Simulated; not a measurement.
Si:

```
CELL_PARAMETERS angstrom
0.00000 2.72185 2.72185
2.72185 0.00000 2.72185
2.72185 2.72185 0.00000
ATOMIC_POSITIONS crystal
Si 0.50000 0.50000 0.50000
Si 0.75000 0.75000 0.75000
```

Base run:

* Program: an electronic-structure code
* Functional: PBE
* Potentials or basis: built-in PAW
* Cutoff: 500 eV
* Density cutoff: 2000 eV
* k mesh: 8 × 8 × 8
* Occupations: fermi-dirac, width 0.05 eV
* Spin: no spin polarisation

Its results: band gap on the k mesh 0.63 eV, indirect (least direct gap 2.56 eV); pressure 1.3 GPa.

**Question.** The run is repeated on the same cell with these changes: functional from PBE to rPW86-PBE; cutoff from 500 eV to 420 eV (not typed: the program's choice for these potentials). What comes out?

**Answer.** Band gap on the k mesh 0.76 eV, indirect (least direct gap 2.65 eV); pressure 3.2 GPa.

Caveats: the PAW data sets come from PBE, with cores solved anew for the run's functional, which leaves a small shift of forces and pressure (some runs).

A k mesh can miss the band edges.

Wall times with 2 atoms in the input: PBE single point, 0.56 s; rPW86-PBE band structure, 1.3 s. They ran on 2 threads of Arm Neoverse V1. Each time covers all that its run computed. The hosts were shared, so the times are rough. The program was a development build.
